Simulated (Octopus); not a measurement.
CsAu under changes of volume

One of the cells (38.600 Å³/atom); the others are scaled copies at fixed shape and fractional positions:

```xyz
2
Lattice="4.2580 0.0000 0.0000 0.0000 4.2580 0.0000 0.0000 0.0000 4.2580" Properties=species:S:1:pos:R:3 pbc="T T T"
Au    0.0000    0.0000    0.0000
Cs    2.1290    2.1290    2.1290
```

```yaml
Program: Octopus 16.4
Functional: PBEsol
Potentials_or_basis: pseudodojo_pbesol (PseudoDojo 0.4, PBEsol)
Grid_spacing: 0.122 Å
k_mesh: 6 × 6 × 6
Occupations: fermi-dirac, width 0.05 eV
Spin: no spin polarisation
```

| volume (Å³/atom) | energy over the lowest point (meV/atom) | gap on the mesh (eV) |
| --- | --- | --- |
| 36.284 | 0.00 | 0.81 |
| 37.056 | 1.94 | 0.84 |
| 37.828 | 5.05 | 0.87 |
| 38.600 | 9.61 | 0.90 |
| 39.372 | 14.39 | 0.93 |
| 40.144 | 20.86 | 0.96 |
| 40.916 | ? | ? |

Task: What does the run at 40.916 Å³/atom give?

Result: Energy over the lowest point 27.24 meV/atom; gap on the mesh 0.98 eV.

Worked out: A Birch-Murnaghan fit of order 3 (a polynomial in V^(-2/3)) to the other rows has its minimum at 35.44 Å³/atom, just outside them, with B0 = V·E''(V) = 12.6 GPa (rough, since the energies scatter). It gives 27.87 meV/atom at 40.916 Å³/atom, against the run's 27.24. A straight line through the other rows of the gap, of slope 1.48 eV per unit of ln V, extrapolates to 0.99 eV, against the run's 0.98.

Energies are extrapolated to zero smearing.

Caveats: spin-orbit coupling is left out, which moves the levels of the heavy elements.

A mesh can miss the band edges.

Run times: 7 timed runs behind this (PBEsol equation of state; inputs of 2 atoms) took 5.7 to 6.4 min of wall time each (median 6 min), on one thread of Arm Neoverse V1. Launch command: `OMP_NUM_THREADS=1 octopus > out.log`. The hosts were shared, so the times are rough.
